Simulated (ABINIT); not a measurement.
Runs of ABINIT 10.8.3 (patched build) on PbO (Litharge). The structure is tetragonal, space group P4/nmm (No. 129). Conventional cell: a = 3.990 Å, b = 3.990 Å, c = 5.010 Å, α = 90.00°, β = 90.00°, γ = 90.00°. Around Pb (site symmetry 4mm) lie 4 O at 2.33 Å. O (site symmetry -4m2) is surrounded by 4 Pb at 2.33 Å. 

```csv
task,level,potentials or basis,cell,k mesh,cutoff (eV),fine-grid cutoff,cell freedom (optcell),cutoff smearing ecutsm (Ha),optimiser (ionmov),force stop (Ha/bohr),mesh quality,gap on the mesh (eV),pressure (GPa),V0 of scaled cells (Å³/atom),B0 (GPa),largest force (eV/Å)
single point,PBE,JTH PAW PBE v2.0,as given,7 × 7 × 6,626,1224.51 eV,-,-,-,-,not flagged,1.42,2.9,-,-,(c)
single point,LDA,JTH PAW LDA v2.0,as given,3 × 3 × 2,626,1224.51 eV,-,-,-,-,coarse,(a),-3.7,-,-,0.53
single point,PBEsol,JTH PAW PBE v2.0,as given,4 × 4 × 4,626,1224.51 eV,-,-,-,-,not flagged,1.11,(b),-,-,0.28
band structure,TB-mBJ,JTH PAW LDA v2.0,as given,4 × 4 × 3,762,1360.57 eV,-,-,-,-,not flagged,1.67,-,-,-,-
equation of state,PBEsol,PseudoDojo NC SR PBEsol v0.4.1 standard,as given,7 × 7 × 6,1143,-,-,-,-,-,not flagged,-,-,19.86,84,-
equation of state,PBE,JTH PAW PBE v2.0,as given,7 × 7 × 6,626,1224.51 eV,-,-,-,-,not flagged,-,-,20.71,74,-
relaxation of cell and atoms,r2SCAN,JTH PAW PBE v2.0,relaxed,4 × 4 × 3,762,1360.57 eV,2,0.5,22,5e-05,not flagged,1.85,-,-,-,-
band structure,LDA,JTH PAW LDA v2.0 sp,as given,7 × 7 × 6,626,1224.51 eV,-,-,-,-,not flagged,1.34,-1.4,-,-,0.25
```

Alike in all rows: no spin polarisation; smearing fermi-dirac 0.05 eV.

Question: Fill in the values left out.

Answer: (a) 1.89; (b) -0.7; (c) 0.02.

Caveats: some runs use coarse meshes; spin-orbit coupling is left out, which as a rule narrows the gap of such compounds by several tenths of an eV (some runs); an odd mesh through Γ misses points on the zone boundary, where band edges often lie (some runs); the PAW data sets were made with another functional, which shifts forces and pressure a little (some runs); pressures at fixed basis lie under the slope of the energies (some runs); the cell was scaled at fixed shape and fractional positions, which overstates the stiffness of a crystal with free parameters, most of all of layers and chains (some runs); the constant c of TB-mBJ comes from the pseudo density here, which moves gaps by up to 0.3 eV between sets of potentials (some runs).

A k mesh can miss the band edges, and the runs leave out spin-orbit coupling on Pb.

Not every run made on this cell is shown here.

Cost: 8 timed runs behind this (inputs of 4 atoms) took 36 s to 14 min of wall time each (median 4.9 min), on 1 to 4 threads or MPI ranks of various AMD EPYC, Arm Neoverse and Intel Xeon processors. Among them: LDA single point, 36 s on one thread; PBEsol single point, 2.9 min on one thread; PBE single point, 4.4 min on one thread; PBEsol equation of state, 5.4 min on 4 MPI ranks; TB-mBJ band structure, 9.3 min on one thread; PBE equation of state, 14 min on one thread. Launch command of the longest: `abinit run.abi > log 2>&1`. Each time covers all that its run computed. The hosts were shared, so the times are rough.
